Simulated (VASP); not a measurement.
A run of VASP 6.6.1:

Contents of INCAR:

```
ALGO = Fast
EDIFF = 1E-6
ENCUT = 520
GGA = PE
ISIF = 2
ISMEAR = -1
LASPH = T
LCHARG = F
LREAL = F
LWAVE = F
NBANDS = 16
NELM = 100
PREC = Accurate
SIGMA = 0.08
```

KPOINTS

```
k-points
0
Gamma
  10 10 10
```

The input POSCAR:

```
CdTe
1.0
    0.0641000000      3.2050000000      3.2050000000
    3.2050000000      0.0641000000      3.2050000000
    3.2691000000      3.2691000000      0.0000000000
Cd Te
1 1
Direct
    0.0000000000      0.0000000000      0.0000000000
    0.7500000000      0.7500000000      0.7500000000
```

Potentials or basis: VASP PAW PBE potentials, release 64 (Cd, Te).

The run is started by

```console
$ cat potpaw_PBE.64/Cd/POTCAR potpaw_PBE.64/Te/POTCAR > POTCAR
$ mpirun -np 1 vasp_std > vasp.out
```

Hardware: 1 thread of Intel(R) Xeon(R) Platinum 8488C (Sapphire Rapids) (shared host).

Problem. How long does it take, and how much memory?

Solution. It took 2 min on 1 thread of Intel(R) Xeon(R) Platinum 8488C (Sapphire Rapids) (shared host), peak memory 0.35 GiB. Counts: scf iterations 12, k points 171.
